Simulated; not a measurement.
BCl3 on a (100) slab of TiC (Fm-3m (No. 225)), 4 planes, outer planes TiC (top) and TiC (bottom), 1 a cell of 36.8 Å², relaxed and still whole (its atoms last):

```xyz
36
Lattice="6.0686 0.0000 0.0000 0.0000 6.0686 0.0000 0.0000 0.0000 24.4368" Properties=species:S:1:pos:R:3 pbc="T T T"
Ti    1.5172    1.5172    8.0000
Ti    1.5172    4.5515    8.0000
Ti    4.5515    1.5172    8.0000
Ti    4.5515    4.5515    8.0000
C     3.0343    3.0343    8.0000
C     3.0343    0.0000    8.0000
C     0.0000    3.0343    8.0000
C     0.0000    0.0000    8.0000
Ti    3.0343    3.0343   10.1456
Ti    3.0343    0.0000   10.1456
Ti    0.0000    3.0343   10.1456
Ti    0.0000    0.0000   10.1456
C     4.5515    4.5515   10.1456
C     4.5515    1.5172   10.1456
C     1.5172    4.5515   10.1456
C     1.5172    1.5172   10.1456
Ti    4.5559    4.5562   12.2618
Ti    4.5515    1.5128   12.2787
Ti    1.5121    4.5521   12.2790
Ti    1.5083    1.5093   12.2965
C     0.0023    0.0026   12.2829
C     0.0073    3.0348   12.2902
C     3.0340    0.0080   12.2910
C     3.0306    3.0311   12.2923
Ti   -0.0205   -0.0194   14.4025
Ti   -0.0184    3.0553   14.4106
Ti    3.0549   -0.0173   14.4103
Ti    3.0620    3.0629   14.3490
C     1.4982    1.5011   14.5756
C     1.5515    4.5650   14.4094
C     4.5645    1.5508   14.4082
C     4.5431    4.5445   14.4568
B     1.3484    1.3593   16.1801
Cl    0.7373    2.9666   16.9581
Cl    2.9638    0.7810   16.9630
Cl    0.0733    0.0691   16.8656
```

All numbers below come from DFT PBE+D3(BJ), scalar-relativistic, plane waves, PAW. Cutoff 420 eV; k points 3×3×1 on the computed 36-atom cell (Γ-centred); Gaussian smearing, width 0.10 eV; no spin polarisation. The cell repeats along c with a dipole correction in the vacuum.

It binds with 1.97 eV a molecule against the clean slab and the free molecule (no zero-point or thermal terms); its shortest contact is B–C 1.62 Å. Take first-order desorption with no barrier to adsorption, no reaction on the face and an assumed prefactor of 10^13 s⁻¹.

Q: How long does a molecule stay at 400 K?

A: τ = ν⁻¹·exp(E/k_BT) with k_BT = 0.0345 eV: E/k_BT = 57.2, so τ ≈ 7×10^11 s. It doesn't desorb at this temperature.

Q: Where does its peak lie in a desorption experiment heated at 1 K/s?

A: The peak obeys E/(k_B·T_p²) = (ν/β)·exp(−E/k_BT_p). Solving gives T_p ≈ 693 K (E/k_BT_p = 33.0). An error of 0.1 eV in E moves it by about 35 K, and larger molecules have larger prefactors, which lowers it.

Q: Is this physisorption or chemisorption?

A: The tightest contact, Cl–Ti 2.47 Å, is 0.94 times the sum of covalent radii, and deformation and lateral interaction add up to +2.59 eV. This is chemisorption.

The molecule may also break up before it leaves, which wasn't tried.

Wall-clock times, where recorded: PBE+D3(BJ) cell relaxation (2 atoms), 3.3 s; PBE+D3(BJ) single point (3 runs, 4 to 36 atoms), 6.5 to 44 s each; PBE+D3(BJ) relaxation (4 runs, 4 to 36 atoms), 14 s to 21 min each. They ran on 4 threads of Arm Neoverse V1 or Intel Xeon at 2.5 GHz (Skylake/Cascade Lake). Launch command of the longest: `dft run input.yaml --threads 4 --pin off --max-ram 10240MiB --backend cpu --events-out ev --progress --plain --runs-dir out`. This isn't a like-for-like benchmark. The hosts were shared, so the times are rough. The program was a development build.
